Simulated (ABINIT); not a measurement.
# MgO (Fm-3m) in ABINIT: settings compared, part 3 of 3

ABINIT 10.8.3 (patched build).

## 6. Equation of state, HCTH407

Contents of run.abi:

```
# Datasets: one volume each
ndtset 7
getwfk -1
scalecart1 3*0.9795861087
scalecart2 3*0.9864848297
scalecart3 3*0.9932883884
scalecart4 3*1.0000000000
scalecart5 3*1.0066227096
scalecart6 3*1.0131594038
scalecart7 3*1.0196128224

# Pseudopotentials
pp_dirpath "./"
pseudos "Mg.GGA_PBE-JTH.xml, O.GGA_PBE-JTH.xml"

# Structure
acell 3*1.0
rprim
     0.0000000000     3.9627583152     3.9627583152
     3.9627583152     0.0000000000     3.9627583152
     3.9627583152     3.9627583152     0.0000000000
ntypat 2
znucl 12 8
natom 2
typat 1 2
xred
     0.0000000000     0.0000000000     0.0000000000
     0.5000000000     0.5000000000     0.5000000000

# Plane-wave basis
ecut 625.861884 eV
pawecutdg 45.0

# k points
kptopt 1
ngkpt 11 11 11
nshiftk 1
shiftk 0.0 0.0 0.0

# Exchange and correlation
ixc 27

# Bands and occupations
nband 12
occopt 3
tsmear 0.00183747

# SCF cycle
nstep 100
tolvrs 1.0e-9

# Output
iomode 3
prtwf 1
prtden 0
prteig 0
prtebands 0
enunit 1
```

Potentials or basis: JTH PAW PBE v2.0.

Run with:

```console
$ abinit run.abi > log 2>&1
```

run.abo:

```text
.Version 10.8.3 of ABINIT
 DATASET    1 : space group Fm -3 m (#225); Bravais cF (face-center cubic)
================================================================================
 Values of the parameters that define the memory need for DATASET  1.
     intxc =       0    ionmov =       0      iscf =       7    lmnmax =       8
     lnmax =       4     mgfft =      24  mpssoang =       2    mqgrid =    3001
     natom =       2  nloc_mem =       2    nspden =       1   nspinor =       1
    nsppol =       1      nsym =      48    n1xccc =       1    ntypat =       2
    occopt =       3   xclevel =       2
       mpw =         626          nfft =       13824          nkpt =          56
 PAW method is used; the additional fine FFT grid is defined by:
   mgfftf=        36    nfftf =     46656
================================================================================
================================================================================
[... 71 lines left out ...]
 DATASET    7 : space group Fm -3 m (#225); Bravais cF (face-center cubic)
================================================================================
 Values of the parameters that define the memory need for DATASET  7.
     intxc =       0    ionmov =       0      iscf =       7    lmnmax =       8
     lnmax =       4     mgfft =      27  mpssoang =       2    mqgrid =    3001
     natom =       2  nloc_mem =       2    nspden =       1   nspinor =       1
    nsppol =       1      nsym =      48    n1xccc =       1    ntypat =       2
    occopt =       3   xclevel =       2
       mpw =         706          nfft =       19683          nkpt =          56
 PAW method is used; the additional fine FFT grid is defined by:
   mgfftf=        36    nfftf =     46656
================================================================================
================================================================================

--------------------------------------------------------------------------------
------------- Echo of variables that govern the present computation ------------
--------------------------------------------------------------------------------
 -outvars: echo values of preprocessed input variables --------
            acell      1.0000000000E+00  1.0000000000E+00  1.0000000000E+00 Bohr
              amu      2.43050000E+01  1.59994000E+01
             ecut      2.30000000E+01 Hartree
           enunit           1
           getwfk          -1
[... 158 lines left out ...]

   2.59069307E+02                                ecore*ucvol(ha*bohr**3)
--------------------------------------------------------------------------------

================================================================================

--- !BeginCycle
iteration_state: {dtset: 1, }
solver: {iscf: 7, nstep: 100, nline: 4, wfoptalg: 10, }
tolerances: {tolvrs: 1.00E-09, }
...
[... 1244 lines left out ...]
-Cartesian components of stress tensor (GPa)         [Pressure=  8.4962E-02 GPa]
- sigma(1 1)= -8.49617079E-02  sigma(3 2)=  0.00000000E+00
- sigma(2 2)= -8.49617079E-02  sigma(3 1)=  0.00000000E+00
- sigma(3 3)= -8.49617079E-02  sigma(2 1)=  0.00000000E+00

== END DATASET(S) ==============================================================
================================================================================

 -outvars: echo values of variables after computation  --------
            acell      1.0000000000E+00  1.0000000000E+00  1.0000000000E+00 Bohr
           etotal1    -7.9983443145E+01
           etotal2    -7.9985088514E+01
           etotal3    -7.9986372327E+01
           etotal4    -7.9987331984E+01
           etotal5    -7.9987992015E+01
           etotal6    -7.9988382814E+01
           etotal7    -7.9988530780E+01
            fcart1    -0.0000000000E+00 -0.0000000000E+00 -0.0000000000E+00
                      -0.0000000000E+00 -0.0000000000E+00 -0.0000000000E+00
            fcart2    -0.0000000000E+00 -0.0000000000E+00 -0.0000000000E+00
                      -0.0000000000E+00 -0.0000000000E+00 -0.0000000000E+00
            fcart3    -0.0000000000E+00 -0.0000000000E+00 -0.0000000000E+00
                      -0.0000000000E+00 -0.0000000000E+00 -0.0000000000E+00
            fcart4    -0.0000000000E+00 -0.0000000000E+00 -0.0000000000E+00
                      -0.0000000000E+00 -0.0000000000E+00 -0.0000000000E+00
            fcart5    -0.0000000000E+00 -0.0000000000E+00 -0.0000000000E+00
                      -0.0000000000E+00 -0.0000000000E+00 -0.0000000000E+00
[... 38 lines left out ...]
                       0.0000000000E+00  0.0000000000E+00  0.0000000000E+00
           xangst1     0.0000000000E+00  0.0000000000E+00  0.0000000000E+00
                       2.0541934328E+00  2.0541934328E+00  2.0541934328E+00
           xangst2     0.0000000000E+00  0.0000000000E+00  0.0000000000E+00
                       2.0686600604E+00  2.0686600604E+00  2.0686600604E+00
           xangst3     0.0000000000E+00  0.0000000000E+00  0.0000000000E+00
                       2.0829271324E+00  2.0829271324E+00  2.0829271324E+00
           xangst4     0.0000000000E+00  0.0000000000E+00  0.0000000000E+00
                       2.0970013913E+00  2.0970013913E+00  2.0970013913E+00
           xangst5     0.0000000000E+00  0.0000000000E+00  0.0000000000E+00
                       2.1108892225E+00  2.1108892225E+00  2.1108892225E+00
           xangst6     0.0000000000E+00  0.0000000000E+00  0.0000000000E+00
                       2.1245966794E+00  2.1245966794E+00  2.1245966794E+00
           xangst7     0.0000000000E+00  0.0000000000E+00  0.0000000000E+00
                       2.1381295072E+00  2.1381295072E+00  2.1381295072E+00
             xred      0.0000000000E+00  0.0000000000E+00  0.0000000000E+00
                       5.0000000000E-01  5.0000000000E-01  5.0000000000E-01
 Calculation completed.
```

Wall time 2.1 min (1 thread of Arm Neoverse V1, shared host); peak memory 0.13 GiB.

Results:

| Item | Value |
| --- | --- |
| Equilibrium volume | 9.80 Å³/atom (rough: see the caveat) |
| Bulk modulus | 138 GPa (rough) |

Energy against volume, from the lowest point:
```tsv
volume (Å³/atom)	energy (meV/atom)
8.668	69.22
8.853	46.83
9.037	29.37
9.221	16.31
9.406	7.33
9.590	2.01
9.775	0.00
```

Caveat: pressures at fixed basis lie under the slope of the energies; the minimum lies near or beyond the end of the volumes run; the PAW data sets were made with another functional, which shifts forces and pressure a little.

## 7. Summary

| task | level | dispersion computed by | gap on the mesh (eV) | pressure (GPa) |
| --- | --- | --- | --- | --- |
| equation of state | RPBE+D3 | simple-dftd3 1.7.0 | - | - |
| band structure | PBEsol | - | 4.76 | 2.6 |
| band structure | WC | - | 4.79 | 2.7 |
| band structure | PW91 | - | 4.90 | 6.4 |
| equation of state | HCTH407 | - | - | - |

Alike in all rows: potentials or basis JTH PAW PBE v2.0; no spin polarisation; cell as given; k mesh 11 × 11 × 11; cutoff (eV) 626; smearing fermi-dirac 0.05 eV.

On the cell as given the gap runs from 4.76 eV (PBEsol) to 4.90 eV (PW91). The pressure there spans 2.6 GPa (PBEsol) to 6.4 GPa (PW91); a positive pressure means that this level wants a larger cell, a negative one a smaller.

Caveats: the PAW data sets were made with another functional, which shifts forces and pressure a little; pressures at fixed basis lie under the slope of the energies (some runs); the minimum lies near or beyond the end of the volumes run (some runs).

Total energies depend on the potentials used, so only differences within one code and one set of settings carry meaning.

## 8. Against experiment

Step 3. A measured gap of MgO is 7.83 eV (quoted in “Electronic structure of alkaline earth and post-transition metal oxides”, 2009, arxiv:0908.1581); the calculated 4.76 eV misses it by -3.07 eV. The value is that of PBEsol, without temperature or zero-point motion. Semilocal functionals fall short of measured gaps as a rule. The cell is a database's relaxed one, not the measured one, which moves gaps too.

Step 4. A measured gap of MgO is 7.83 eV (quoted in “Electronic structure of alkaline earth and post-transition metal oxides”, 2009, arxiv:0908.1581); the calculated 4.79 eV misses it by -3.04 eV. The value is that of WC, without temperature or zero-point motion. Semilocal functionals fall short of measured gaps as a rule. The cell is a database's relaxed one, not the measured one, which moves gaps too.

Step 5. A measured gap of MgO is 7.83 eV (quoted in “Electronic structure of alkaline earth and post-transition metal oxides”, 2009, arxiv:0908.1581); the calculated 4.90 eV misses it by -2.93 eV. The value is that of PW91, without temperature or zero-point motion. Semilocal functionals fall short of measured gaps as a rule. The cell is a database's relaxed one, not the measured one, which moves gaps too.
